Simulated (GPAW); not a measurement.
MgSe in GPAW: the effect of dispersion

Crystal: MgSe.

```xyz
2
Lattice="0.0000 2.7255 2.7255 2.7255 0.0000 2.7255 2.7255 2.7255 0.0000" Properties=species:S:1:pos:R:3 pbc="T T T"
Se    2.7255    2.7255    2.7255
Mg    0.0000    0.0000    0.0000
```

Alike in all runs:

```yaml
Program: GPAW 26.7.0
Task: relaxation of cell and atoms
Functional: PBEsol
Potentials_or_basis: PAW data sets generated in the run's folder for this functional
Cutoff: 800 eV
Basis: pw
k_mesh: 8 × 8 × 8
Occupations: fermi-dirac, width 0.05 eV
Spin: no spin polarisation
```

Each run relaxes the cell or the atoms first.

```tsv
dispersion	relaxed volume (Å³/atom)	gap on the mesh (eV)
none	?	?
D3	19.83	1.81
D3(BJ)	19.41	1.84
D3(BJ)-ATM	19.53	1.83
D4	19.84	1.81
```

Question: What does the run with dispersion none give?

Answer: Relaxed volume 20.25 Å³/atom; gap on the mesh 1.78 eV.

Caveats: the real-space grid changes only in steps as the cell moves; the relaxation stopped at its first step, so nothing moved (some runs).

A k mesh can miss the band edges.

Run times: 5 timed runs behind this (inputs of 2 atoms) took 19 to 78 s of wall time each (median 43 s), on one thread of Arm Neoverse V2. Among them: PBEsol cell relaxation, 19 s; PBEsol+D4 cell relaxation, 78 s. The times give a sense of scale, and aren't a controlled comparison. The hosts were shared with other jobs, which can slow a run.
